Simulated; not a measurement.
All numbers below come from DFT PBE, scalar-relativistic, plane waves, PAW. Settings: cutoff 420 eV, Γ-centred meshes spaced at most about 0.3 Å⁻¹, and about 0.25 Å⁻¹ or finer for metals (2π included), Gaussian smearing. No spin polarisation.

Each guess is relaxed in cell and atoms at zero pressure, on a coarse mesh first where it starts far from rest and then on a converged one. The steps can't lower the symmetry of the start, but it can rise. Energies are static (0 K, no zero-point motion).

This guess for BPd3 isn't its lowest structure:

```cif
data_structure
_symmetry_space_group_name_H-M 'P6/mmm'
_symmetry_Int_Tables_number 191
_cell_length_a 3.8220
_cell_length_b 3.8220
_cell_length_c 4.0813
_cell_angle_alpha 90.000
_cell_angle_beta 90.000
_cell_angle_gamma 120.000
_cell_volume 51.63
loop_
_atom_site_label
_atom_site_type_symbol
_atom_site_symmetry_multiplicity
_atom_site_Wyckoff_symbol
_atom_site_fract_x
_atom_site_fract_y
_atom_site_fract_z
_atom_site_occupancy
B1 B 1 a 0.00000 0.00000 0.00000 1
Pd1 Pd 1 b 0.00000 0.00000 0.50000 1
Pd2 Pd 2 c 0.33333 0.66667 0.00000 1
```

Task: What does it relax into?

Result: P6/mmm at 12.9 Å³/atom → P6/mmm at 15.8 Å³/atom. Conventional cell: a = 4.267 Å, c = 4.002 Å. Around B lie 2 Pd at 2.00 Å and 6 Pd at 2.46 Å; Pd on a site of symmetry 6/mmm is surrounded by 2 B at 2.00 Å; around Pd on a site of symmetry -6m2 lie 3 Pd at 2.46 Å and 3 B at 2.46 Å.

Space group P6/mmm (No. 191). a = 4.267 Å, b = 4.267 Å, c = 4.002 Å, α = 90.00°, β = 90.00°, γ = 120.00°
```json
{"atom": "B", "site": "1a", "symmetry": "6/mmm", "x": "0.0000", "y": "0.0000", "z": "0.0000"}
{"atom": "Pd", "site": "1b", "symmetry": "6/mmm", "x": "0.0000", "y": "0.0000", "z": "0.5000"}
{"atom": "Pd", "site": "2c", "symmetry": "-6m2", "x": "0.3333", "y": "0.6667", "z": "0.0000"}
```

Task: How far does this end lie above the lowest form of BPd3 relaxed in the same way, and what is that form?

Result: It lies 0.63 eV/atom above the lowest of the 6 forms computed, a structure that the Crystallography Open Database (COD) lists. Space group Pnma (No. 62), orthorhombic, a = 5.517 Å, b = 7.697 Å, c = 4.889 Å. B has 6 Pd at 2.16–2.21 Å; around Pd on a site of symmetry m lie 2 B at 2.16–2.21 Å and 12 Pd at 2.84–2.97 Å; Pd on a site of symmetry 1 has 2 B at 2.18–2.19 Å, 11 Pd at 2.74–2.97 Å and 1 B at 2.77 Å. That form has 13.0 Å³/atom and no gap on its mesh, nor has the guess's end. Counting Pd atoms around B (those within 1.25 times the shortest such distance or 1.15 times the sum of covalent radii; a plus sign parts nearer from farther groups), the guess's end has B 2+6 and the lowest form has B 6.

Some structure types and database cells were kept out of the candidates from the start, so a known form may be missing.
